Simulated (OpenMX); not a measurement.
# MnAu in OpenMX: the effect of starting spin order

The system is MnAu.

```xyz
2
Lattice="3.1887 0.0000 0.0000 0.0000 3.1887 0.0000 0.0000 0.0000 3.3099" Properties=species:S:1:pos:R:3 pbc="T T T"
Au    0.0000    0.0000    0.0000
Mn    1.5944    1.5944    1.6549
```

The cell comes from a database or a generator and needn't be the stable form of this composition.

Alike in all runs:

| Property | Result |
| --- | --- |
| Program | OpenMX 3.8.5 |
| Task | single point |
| Functional | PBE |
| Potentials or basis | OpenMX 2013 PBE set, Au7.0-s3p2d2f1, Mn6.0-s3p2d2, grid cutoff 400 Ry |
| k mesh | 7 × 7 × 7 |
| Occupations | fermi-dirac, width 0.05 eV |

One run gave: energy over the lowest run 873.3 meV/atom; pressure -18.9 GPa; final net moment 0.00 μB; final largest site moment 0.00 μB. Which starting spin order did it use?
A. nm
B. ferromagnetic start, larger moments
C. fm

A.

| starting spin order | spin | starting moments | energy over the lowest run (meV/atom) | pressure (GPa) | final net moment (μB) | final largest site moment (μB) |
| --- | --- | --- | --- | --- | --- | --- |
| fm | collinear spin, ferromagnetic start | [0.0, 4.0] μB | 0.0 | 0.1 | 4.30 | 4.34 |
| ferromagnetic start, larger moments | collinear spin, ferromagnetic start | [0.0, 5.5] μB | 0.0 | 0.1 | 4.30 | 4.34 |
| nm | collinear spin, zero start | [0.0, 0.0] μB | 873.3 | -18.9 | 0.00 | 0.00 |

Caveats: the basis of atomic orbitals isn't converged, which shifts pressures, moduli and gaps.

Run times: 3 timed runs behind this (PBE single point; inputs of 2 atoms) needed 3 to 3.5 min of wall time each, on one thread of Arm Neoverse V2. Launch command: `openmx MnAu.dat -nt 1 > MnAu.std`. The hosts were shared, so the times are rough.
